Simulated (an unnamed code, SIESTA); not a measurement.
Given: the input of a run of SIESTA 5.4.2 on SrNbO3. Atoms were shifted at random by some hundredths of an Å from the given cell, which wasn't relaxed again for these runs. The cell comes from a database or a generator and needn't be the stable form of this composition.

The input SrNbO3.fdf:

```
SystemName                      SrNbO3
SystemLabel                     SrNbO3
NumberOfSpecies                 3
NumberOfAtoms                   5
%block ChemicalSpeciesLabel
  1  41 Nb
  2  38 Sr
  3   8 O
%endblock ChemicalSpeciesLabel

LatticeConstant                 1.0 Ang
%block LatticeVectors
     4.0696897567     0.0000000000     0.0000000000
     0.0000000000     4.0696897567     0.0000000000
     0.0000000000     0.0000000000     4.0696897567
%endblock LatticeVectors
AtomicCoordinatesFormat         Fractional
%block AtomicCoordinatesAndAtomicSpecies
     0.0008520000    -0.0093530000     0.0064920000  1  Nb
     0.5007880000     0.5150940000     0.4951850000  2  Sr
     0.5095340000    -0.0150360000     0.0044980000  3  O
    -0.0057430000    -0.0021650000     0.5033190000  3  O
    -0.0163400000     0.5006790000    -0.0113230000  3  O
%endblock AtomicCoordinatesAndAtomicSpecies

%block kgrid.MonkhorstPack
    7   0   0  0.0
    0   7   0  0.0
    0   0   7  0.0
%endblock kgrid.MonkhorstPack
XC.Functional                   GGA
XC.Authors                      PBEsol
PAO.BasisSize                   DZP
PAO.EnergyShift                 0.003 Ry
Mesh.Cutoff                     800 Ry
OccupationFunction              FD
ElectronicTemperature           0.05 eV
MaxSCFIterations                120
SCF.MustConverge                false
SCF.Mixer.Method                Pulay
SCF.Mixer.Weight                0.25
SCF.Mixer.History               8
SCF.DM.Tolerance                5.0e-05
SCF.H.Tolerance                 1.0e-03 eV
WriteForces                     true
Charge.Mulliken                 end
%block PAO.Basis
  Nb 5
  n=4 0 2
    3.366 0.000
  n=5 0 2
    9.113 0.000
  n=4 1 2
    3.905 0.000
  n=5 1 1
    9.113
  n=4 2 2
    7.312 0.000
  Sr 5
  n=4 0 2
    3.897 0.000
  n=5 0 2
    9.500 0.000
  n=4 1 2
    4.631 0.000
  n=5 1 1
    9.500
  n=4 2 1
    7.000
%endblock PAO.Basis
```

Potentials or basis: PseudoDojo 0.4 standard (PBEsol files), converted to PSML, two zetas on semicore shells, DZP (energy shift 0.003 Ry; two zetas on semicore shells; d shell added on Sr).

Run with:

```console
$ siesta SrNbO3.fdf > SrNbO3.out 2>&1
```

Question: What does the same run look like in the unnamed code? Potentials or basis there: all-electron LAPW, scalar-relativistic.

Answer: As run (cutoffs and basis follow the program's own potentials, and thresholds, step limits or extra output files can differ):

input.yaml

```yaml
crystal:
  lattice:
    - [4.0696897567, 0.0, 0.0]
    - [0.0, 4.0696897567, 0.0]
    - [0.0, 0.0, 4.0696897567]
  atoms:
    - { symbol: Nb, position: [0.000852, -0.009353, 0.006492] }
    - { symbol: Sr, position: [0.500788, 0.515094, 0.495185] }
    - { symbol: O, position: [0.509534, -0.015036, 0.004498] }
    - { symbol: O, position: [-0.005743, -0.002165, 0.503319] }
    - { symbol: O, position: [-0.01634, 0.500679, -0.011323] }
kpoints:
  mp_grid: { grid: [7, 7, 7] }
scf:
  occupations: { method: fermi_dirac, width: 0.05 }
hamiltonian:
  xc: pbesol
  pseudopotentials: { kind: all_electron, lapw: { basis_error: 0.001 } }
output:
  forces: true
  stress: true
  eigenvalues: true
  populations: true
```

Potentials or basis: all-electron LAPW, scalar-relativistic.

Launch:

```sh
$ dft run input.yaml --threads 4 --pin off --max-ram 12288MiB --backend cpu --events-out ev --progress --plain --runs-dir out
```

Both were run:

|  | SIESTA | unnamed code |
| --- | --- | --- |
| Pressure | -2.8 GPa | -6.3 GPa |
| Largest force | 1.006 eV/Å | 0.892 eV/Å |

Where the unnamed code's input types no cutoff or centring, it takes its own default and a Γ-centred mesh.

The two runs disagree by more than potentials and bases usually give (in gap, levels, pressure or energy); the cause wasn't traced.

Pressure is positive in compression.

Run time: one of the runs behind this, the PBEsol single point (5 atoms in its input), took 58 s of wall time on 4 threads of Intel Xeon 6975P-C (Granite Rapids), with a peak memory of 1.5 GiB. The host was shared with other jobs. The unnamed code was a development build.
